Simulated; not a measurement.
Bulk crystal (Ca₄Sb₂O) after relaxation:

```cif
data_structure
_symmetry_space_group_name_H-M 'I4/mmm'
_symmetry_Int_Tables_number 139
_cell_length_a 4.7012
_cell_length_b 4.7012
_cell_length_c 16.3733
_cell_angle_alpha 90.000
_cell_angle_beta 90.000
_cell_angle_gamma 90.000
_cell_volume 361.88
loop_
_atom_site_label
_atom_site_type_symbol
_atom_site_symmetry_multiplicity
_atom_site_Wyckoff_symbol
_atom_site_fract_x
_atom_site_fract_y
_atom_site_fract_z
_atom_site_occupancy
Ca1 Ca 4 c 0.00000 0.50000 0.00000 1
Ca2 Ca 4 e 0.00000 0.00000 0.33461 1
Sb1 Sb 4 e 0.00000 0.00000 0.13948 1
O1 O 2 b 0.50000 0.50000 0.00000 1
```

Miller indices refer to the conventional cell of I4/mmm (No. 139), a = 4.701 Å, b = 4.701 Å, c = 16.373 Å, α = 90.00°, β = 90.00°, γ = 90.00°. The bulk's gap is 0.92 eV.

The (001) slab of 10 planes, 13.6 Å thick with 15 Å of vacuum as cut; outer planes Ca (top) and Ca (bottom).

Method: DFT PBE, scalar-relativistic, plane waves, PAW. Cutoff 420 eV; k points 6×6×1 on the computed 14-atom cell (Γ-centred); Gaussian smearing, width 0.05 eV; no spin polarisation. A dipole correction removes the field between periodic images along c.

Results for the relaxed slab:

```yaml
Surface_energy_mean_of_both_faces: 0.41 J/m²
Gap_of_the_slab_on_the_mesh: 0.88 eV
```

Relaxation lowers the energy by 0.040 J/m² a face; the largest move is 0.151 Å.

| plane (bottom to top) | atoms | spacing to next, bulk (Å) | relaxed (Å) | change (%) | rumpling (Å) |
| --- | --- | --- | --- | --- | --- |
| 1 | Ca | 0.424 | 0.235 | -44.7 | 0.000 |
| 2 | Sb | 2.284 | 2.278 | -0.3 | 0.000 |
| 3 | Ca2O | 2.284 | 2.353 | +3.0 | 0.092 |
| 4 | Sb | 0.424 | 0.478 | +12.7 | 0.000 |
| 5 | Ca | 2.771 | 2.705 | -2.4 | 0.000 |
| 6 | Ca | 0.424 | 0.478 | +12.7 | 0.000 |
| 7 | Sb | 2.284 | 2.353 | +3.0 | 0.000 |
| 8 | Ca2O | 2.284 | 2.278 | -0.3 | 0.092 |
| 9 | Sb | 0.424 | 0.235 | -44.7 | 0.000 |
| 10 | Ca |  |  |  | 0.000 |

Spin-orbit coupling is left out, which matters for the bands of heavy elements.

Wall time of the runs, where recorded: PBE cell relaxation (7 atoms), 44 s on 4 threads; PBE single point (2 runs, 7 to 14 atoms), 38 to 78 s each on one thread; PBE relaxation (14 atoms), 7.7 min on one thread. They ran on Arm Neoverse V1 or Intel Xeon Platinum 8488C (Sapphire Rapids), where recorded. This isn't a like-for-like benchmark. Some hosts were shared with other jobs. The program was a development build.
